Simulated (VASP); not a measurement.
# ScAl (Pm-3m) in VASP: a series of runs

Runs on ScAl. Level: PBEsol. Tasks: single point.

Everything below comes from runs of VASP 6.6.1. Logs are shortened: lines on timing, memory, paths and dates and some standing lists are left out, and cuts for length are marked.

## 1. Starting point

The structure is cubic, space group Pm-3m (No. 221). Conventional cell: a = 3.370 Å, b = 3.370 Å, c = 3.370 Å, α = 90.00°, β = 90.00°, γ = 90.00°. Sc (site symmetry m-3m) is surrounded by 8 Al at 2.92 Å. Al (site symmetry m-3m) has 8 Sc at 2.92 Å as nearest neighbours.

The cell comes from a database or a generator and needn't be the stable form of this composition.

## 2. Single point, PBEsol

File INCAR:

```
SYSTEM = ScAl
PREC     = Accurate       ! precision mode
ENCUT    = 400            ! plane-wave cutoff, eV
EDIFF    = 1E-6           ! SCF threshold, eV
ISMEAR   = 1              ! smearing method
SIGMA    = 0.2            ! smearing width, eV
LREAL    = .False.        ! projectors in reciprocal space
LASPH    = .True.         ! aspherical terms in the spheres
NELM     = 100            ! most SCF steps
ALGO     = Normal         ! electronic algorithm
ISIF     = 2              ! what is computed and relaxed
LWAVE    = .False.        ! write WAVECAR
LCHARG   = .False.        ! write CHGCAR
GGA      = PS             ! functional
ADDGRID  = .False.
```

File KPOINTS:

```
Automatic mesh
0
Gamma
  3 3 3
  0 0 0
```

File POSCAR:

```
ScAl
1.0
    3.3703489700      0.0000000000      0.0000000000
    0.0000000000      3.3703489700      0.0000000000
    0.0000000000      0.0000000000      3.3703489700
Sc Al
1 1
Direct
    0.5000000000      0.5000000000      0.5000000000
    0.0000000000      0.0000000000      0.0000000000
```

Potentials or basis: VASP PAW PBE potentials, release 64 (Sc_sv, Al).

Command:

```console
$ cat potpaw_PBE.64/Sc_sv/POTCAR potpaw_PBE.64/Al/POTCAR > POTCAR
$ mpirun -np 1 vasp_std > vasp.out
```

OUTCAR:

```text
SYSTEM = ScAl
   PREC = Accurate
   ENCUT = 400
   EDIFF = 1E-6
   ISMEAR = 1
   LREAL = .False.
   LASPH = .True.
   NELM = 100
   ISIF = 2
   GGA = PS

 Found      4 irreducible k-points:

 Following reciprocal coordinates:
            Coordinates               Weight
  0.000000  0.000000  0.000000      1.000000
  0.333333  0.000000  0.000000      6.000000
  0.333333  0.333333  0.000000     12.000000
  0.333333  0.333333  0.333333      8.000000
   k-points           NKPTS =      4   k-points in BZ     NKDIM =      4   number of bands    NBANDS=     11
   number of dos      NEDOS =    301   number of ions     NIONS =      2
   total plane-waves  NPLWV =  13824
   dimension x,y,z NGX =    24 NGY =   24 NGZ =   24
   dimension x,y,z NGXF=    48 NGYF=   48 NGZF=   48
   ions per type =               1   1
   NGX,Y,Z   is equivalent  to a cutoff of  11.84, 11.84, 11.84 a.u.
   NGXF,Y,Z  is equivalent  to a cutoff of  23.68, 23.68, 23.68 a.u.
 SYSTEM =  ScAl
   PREC   = accura    normal or accurate (medium, high low for compatibility)
   ISTART =      0    job   : 0-new  1-cont  2-samecut
   ICHARG =      2    charge: 1-file 2-atom 10-const
   ISPIN  =      1    spin polarized calculation?
   LNONCOLLINEAR =      F non collinear calculations
   LSORBIT =      F    spin-orbit coupling
   LASPH  =      T    aspherical Exc in radial PAW
   ENCUT  =  400.0 eV  29.40 Ry    5.42 a.u.   5.50  5.50  5.50*2*pi/ulx,y,z
   NELM   =    100;   NELMIN=  2; NELMDL= -5     # of ELM steps
   EDIFF  = 0.1E-05   stopping-criterion for ELM
   LREAL  =      F    real-space projection
   EDIFFG = 0.1E-04   stopping-criterion for IOM
   NSW    =      0    number of steps for IOM
   IBRION =     -1    ionic relax: 0-MD 1-quasi-New 2-CG
   NFREE  =      0    steps in history (QN), initial steepest desc. (CG)
   ISIF   =      2    stress and relaxation
   ISYM   =      2    0-nonsym 1-usesym 2-fastsym
   POTIM  = 0.5000    time-step for ionic-motion
   TEBEG  =    0.0;   TEEND  =   0.0 temperature during run
   PSTRESS=    0.0 pullay stress
   NELECT =      14.0000    total number of electrons
   NUPDOWN=      -1.0000    fix difference up-down
   EMIN   =  10.00;   EMAX   =-10.00  energy-range for DOS
   EFERMI =   0.00;   METHOD = LEGACY
   ISMEAR =     1;   SIGMA  =   0.20  broadening in eV -4-tet -1-fermi 0-gaus
   EFERMI_NEDOS =   21; number of points for ismear=-14 and -15
   IALGO  =     38    algorithm
   IMIX   =      4    mixing-type and parameters
     AMIX     =   0.40;   BMIX     =  1.00
     AMIX_MAG =   1.60;   BMIX_MAG =  1.00
  volume/ion in A,a.u.               =      19.14       129.18
  Fermi-wavevector in a.u.,A,eV,Ry     =   1.170692  2.212287 18.647052  1.370520
  Thomas-Fermi vector in A             =   2.307147
   LORBIT       =      0    0 simple, 1 ext, 2 COOP (PROOUT), +10 PAW based schemes
   GGA     = PS    functional components
   LHFCALC =     F    Hartree Fock is set to
   AEXX    =    0.0000 exact exchange contribution
   IVDW    =     0    specifies the selected vdW correction
   LEPSILON=     F    determine dielectric tensor
   LRPA    =     F    only Hartree local field effects (RPA)
 non-spin polarized calculation
 Methfessel and Paxton  Order N= 1 SIGMA  =   0.20
  energy-cutoff  :      400.00
  volume of cell :       38.28
 maximum number of plane-waves:       739
 NGX is ok and might be reduce to    24
   NGX = 11   NGY = 11   NGZ = 11

 number of electron      13.9999999 magnetization

 Free energy of the ion-electron system (eV)
  ---------------------------------------------------
  ext. energy  EPLUGINS =         0.00000000
  ---------------------------------------------------
  free energy    TOTEN  =       -11.74374471 eV

  energy without entropy =      -11.76065247  energy(sigma->0) =      -11.74938063

 E-fermi :   6.2539     XC(G=0): -10.4057

 val. band max:        5.9858058463   @ k =   0.3333   0.0000   0.0000
 cond. band min:       6.4059916492   @ k =   0.3333   0.3333   0.3333
 fundamental gap:      0.4201858029
 Fermi energy:         6.2539425353

 k-point     1 :       0.0000    0.0000    0.0000
  band No.  band energies     occupation
      1     -43.1849      2.00000
      2     -21.8651      2.00000
      3     -21.8651      2.00000
      4     -21.8651      2.00000
      5      -2.5002      2.00000
      6       5.3242      2.00000
      7       5.3242      2.00000
      8       8.7334     -0.00000
      9       8.7334     -0.00000
     10       8.7334     -0.00000
     11       9.6925     -0.00000

 k-point     2 :       0.3333    0.0000    0.0000
  band No.  band energies     occupation
      1     -43.1729      2.00000
      2     -22.0030      2.00000
      3     -21.8527      2.00000
      4     -21.8527      2.00000
      5      -0.9915      2.00000
      6       3.0618      2.00000
      7       5.9858      2.06740
      8       7.0697     -0.00000
      9       7.0697     -0.00000
     10       8.9064     -0.00000
     11       9.2917     -0.00000

 k-point     3 :       0.3333    0.3333    0.0000
  band No.  band energies     occupation
      1     -43.1620      2.00000
      2     -21.9867      2.00000
      3     -21.9820      2.00000
      4     -21.8406      2.00000
      5       0.1872      2.00000
      6       3.7773      2.00000
      7       4.3579      2.00000
      8       6.5394     -0.06148
      9       7.4232     -0.00000
     10       7.8202     -0.00000
     11       9.6019     -0.00000

 k-point     4 :       0.3333    0.3333    0.3333
  band No.  band energies     occupation
      1     -43.1512      2.00000
      2     -21.9711      2.00000
      3     -21.9657      2.00000
      4     -21.9657      2.00000
      5       1.2339      2.00000
      6       4.0986      2.00000
      7       4.0986      2.00000
      8       6.4060      0.04167
      9       7.5308     -0.00000
     10       7.5308     -0.00000
     11       8.9795     -0.00000

------------------------ aborting loop because EDIFF is reached ----------------------------------------

  FORCE on cell =-STRESS in cart. coord.  units (eV):
  Direction    XX          YY          ZZ          XY          YZ          ZX
  --------------------------------------------------------------------------------------
  -------------------------------------------------------------------------------------
  Total       -0.6966628     -0.6966628     -0.6966628     -0.0000000      0.0000000      0.0000000
  in kB      -29.1546992    -29.1546992    -29.1546992     -0.0000000      0.0000000      0.0000000
  external PRESSURE =     -29.1546992 kB  Pullay stress =       0.0000000 kB

 VOLUME and BASIS-vectors are now :
 -----------------------------------------------------------------------------
  energy-cutoff  :      400.00
  volume of cell :       38.28
      direct lattice vectors                 reciprocal lattice vectors
     3.370348970  0.000000000  0.000000000     0.296705181  0.000000000  0.000000000
     0.000000000  3.370348970  0.000000000     0.000000000  0.296705181  0.000000000
     0.000000000  0.000000000  3.370348970     0.000000000  0.000000000  0.296705181

 POSITION                                       TOTAL-FORCE (eV/Angst)
 -----------------------------------------------------------------------------------
      1.68517      1.68517      1.68517         0.000000      0.000000      0.000000
      0.00000      0.00000      0.00000         0.000000      0.000000      0.000000
 -----------------------------------------------------------------------------------
    total drift:                                0.000000     -0.000000     -0.000000

  FREE ENERGIE OF THE ION-ELECTRON SYSTEM (eV)
  ---------------------------------------------------
  free  energy   TOTEN  =       -11.7437447146 eV

  energy  without entropy=      -11.7606524678  energy(sigma->0) =      -11.74938063
```

Wall time 2.4 s (1 thread of Intel Xeon Platinum 8488C (Sapphire Rapids), shared host); peak memory 0.13 GiB.

The run converged, but some of its settings lie outside the range that counts as converged, so its numbers aren't taken as properties of the crystal.

Results:

- Free energy: -11.7437 eV
- Pressure: -2.9 GPa
- Band gap on the k mesh: 0.42 eV, indirect (least direct gap 1.08 eV)

Caveat: the k mesh is coarse (spacing up to 0.62 Å⁻¹), so the values aren't converged; the PAW data sets were made with another functional, which shifts forces and pressure a little; an odd mesh through Γ misses points on the zone boundary, where band edges often lie.

## 3. Single point, PBEsol

INCAR, as its differences from that of step 2:

```diff
@@ -2,3 +2,3 @@
 PREC     = Accurate       ! precision mode
-ENCUT    = 400            ! plane-wave cutoff, eV
+ENCUT    = 250            ! plane-wave cutoff, eV
 EDIFF    = 1E-6           ! SCF threshold, eV
```

File KPOINTS:

```
Automatic mesh
0
Gamma
  4 4 4
  0 0 0
```

POSCAR is that of step 2.

Potentials or basis: VASP PAW PBE potentials, release 64 (Sc_sv, Al).

Command:

```console
$ cat potpaw_PBE.64/Sc_sv/POTCAR potpaw_PBE.64/Al/POTCAR > POTCAR
$ mpirun -np 1 vasp_std > vasp.out
```

Run time: 2.6 s. Hardware: 1 thread of Intel Xeon Platinum 8488C (Sapphire Rapids), shared host; peak memory 0.11 GiB.

These settings aren't checked as converged: the numbers below hold their error.

Results:

```yaml
Free_energy: -11.6393 eV
Band_gap_on_the_k_mesh: none (metal or under the smearing width)
```

Caveat: the k mesh is coarse (spacing up to 0.47 Å⁻¹), so the values aren't converged; the cutoff is under 1.25 times the usual one of these potentials, so pressure, stress and relaxed cells hold a basis-set (Pulay) error; the PAW data sets were made with another functional, which shifts forces and pressure a little.

## 4. Single point, PBEsol

INCAR, as its differences from that of step 3:

```diff
@@ -2,3 +2,3 @@
 PREC     = Accurate       ! precision mode
-ENCUT    = 250            ! plane-wave cutoff, eV
+ENCUT    = 450            ! plane-wave cutoff, eV
 EDIFF    = 1E-6           ! SCF threshold, eV
```

File KPOINTS:

```
Automatic mesh
0
Gamma
  3 3 3
  0 0 0
```

POSCAR is that of step 3.

Command:

```console
$ cat potpaw_PBE.64/Sc_sv/POTCAR potpaw_PBE.64/Al/POTCAR > POTCAR
$ mpirun -np 1 vasp_std > vasp.out
```

It took 2.4 s on 1 thread of Intel Xeon Platinum 8488C (Sapphire Rapids), shared host; peak memory 0.13 GiB.

These settings aren't checked as converged: the numbers below hold their error.

What came out:

| Item | Value |
| --- | --- |
| Free energy | -11.7438 eV |
| Pressure | -2.9 GPa |
| Band gap on the k mesh | 0.42 eV, indirect (least direct gap 1.08 eV) |

Caveat: the k mesh is coarse (spacing up to 0.62 Å⁻¹), so the values aren't converged; the PAW data sets were made with another functional, which shifts forces and pressure a little; an odd mesh through Γ misses points on the zone boundary, where band edges often lie.

## 5. Single point, PBEsol

INCAR, as its differences from that of step 4:

```diff
@@ -2,3 +2,3 @@
 PREC     = Accurate       ! precision mode
-ENCUT    = 450            ! plane-wave cutoff, eV
+ENCUT    = 300            ! plane-wave cutoff, eV
 EDIFF    = 1E-6           ! SCF threshold, eV
```

File KPOINTS:

```
Automatic mesh
0
Gamma
  4 4 4
  0 0 0
```

POSCAR is that of step 4.

Command:

```console
$ cat potpaw_PBE.64/Sc_sv/POTCAR potpaw_PBE.64/Al/POTCAR > POTCAR
$ mpirun -np 1 vasp_std > vasp.out
```

Run time: 2.5 s. Hardware: 1 thread of Intel Xeon Platinum 8488C (Sapphire Rapids), shared host; peak memory 0.12 GiB.

The run converged, but some of its settings lie outside the range that counts as converged, so its numbers aren't taken as properties of the crystal.

Results:

```
Free energy            : -11.6421 eV
Pressure               : -1.5 GPa
Band gap on the k mesh : none (metal or under the smearing width)
```

Caveat: the k mesh is coarse (spacing up to 0.47 Å⁻¹), so the values aren't converged; the PAW data sets were made with another functional, which shifts forces and pressure a little.

## 6. For comparison

An earlier run on the cell as given: functional PBE; potentials or basis VASP PAW PBE potentials, release 64 (Sc_sv, Al); cutoff 520 eV; k mesh 8 × 8 × 8; occupations fermi-dirac, width 0.05 eV; no spin polarisation.

- Pressure: 0.7 GPa
- Band gap on the k mesh: none (metal or under the smearing width)
